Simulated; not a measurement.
HfTc, DFT, PBEsol, PAW with the program's default frozen-core files, scalar-relativistic, run on 1 thread of Intel(R) Xeon(R) Platinum 8488C (Sapphire Rapids) on a shared host.

The cell comes from COD entry 1523439, which wasn't checked; take it as a given geometry. The listed cell was then made from it by scaling, straining or moving an atom.

Command: `dft run input.yaml --threads 1 --pin off --max-ram 3072MiB --backend cpu --events-out ev --progress --plain --runs-dir out`

```yaml
crystal:
  lattice:
    - [3.27, 0.0, 0.0]
    - [0.0, 3.27, 0.0]
    - [0.0, 0.0, 3.2373]
  atoms:
    - { symbol: Hf, position: [0.0, 0.0, 0.0] }
    - { symbol: Tc, position: [0.5, 0.5, 0.5] }
kpoints:
  mp_grid: { grid: [13, 13, 13] }
scf:
  occupations: { method: fermi_dirac, width: 0.05 }
hamiltonian:
  xc: pbesol
  pseudopotentials: { kind: paw }
output:
  forces: true
  stress: true
  eigenvalues: true
  efg: { contact_densities: true }
  write_density: true
  write_potential: true
  elf: true
  volumetric_format: npy
```

Question: How large is the problem that the program sets up?

Answer: 196 irreducible k-points, 895 plane waves at Γ, 25 bands.

Question: Estimate the wall time and the peak memory.

Answer: 12 s of wall time for 9 SCF iterations, with a peak of 0.55 GiB. Times on shared machines scatter by tens of per cent.

Question: And the same cell and mesh by crystal-made all-electron datasets, asked for forces, stress, eigenvalues, efg, on the same hardware?

Answer: 38 s, peak memory 1 GiB.
